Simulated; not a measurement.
Runs of the program on MnO. It takes space group Fm-3m (No. 225, cubic). The conventional cell has a = 4.448 Å, b = 4.448 Å, c = 4.448 Å, α = 90.00°, β = 90.00°, γ = 90.00°. Mn (site symmetry m-3m) has 6 O at 2.22 Å as nearest neighbours. O (site symmetry m-3m) has 6 Mn at 2.22 Å as nearest neighbours. The cell is a database's computed one.

| level | pressure (GPa) | moment (μB) |
| --- | --- | --- |
| r2SCAN | 0.1 | (b) |
| PBE | 0.1 | 4.79 |
| PBEsol | -7.1 | 4.77 |
| LDA | -16.6 | (a) |

Alike in all rows: task band structure; potentials or basis all-electron LAPW, scalar-relativistic; spin collinear, ferromagnetic start; cell as given; k mesh 10 × 10 × 10; cutoff (eV) 324; smearing fermi-dirac 0.05 eV; basis error allowed 0.001 eV/atom.

Task: Fill in the values left out.

Result: (a) 4.60; (b) 5.00.

Caveats: a cell with one magnetic atom can't hold antiferromagnetic order, which such compounds often take.

Cost: 4 timed runs behind this (inputs of 2 atoms) took 13 to 23 s of wall time each, on 2 threads of Arm Neoverse V2. Of these: LDA band structure, 13 s; r2SCAN band structure, 23 s. Each time covers all that its run computed. The hosts were shared, and the program was a development build.
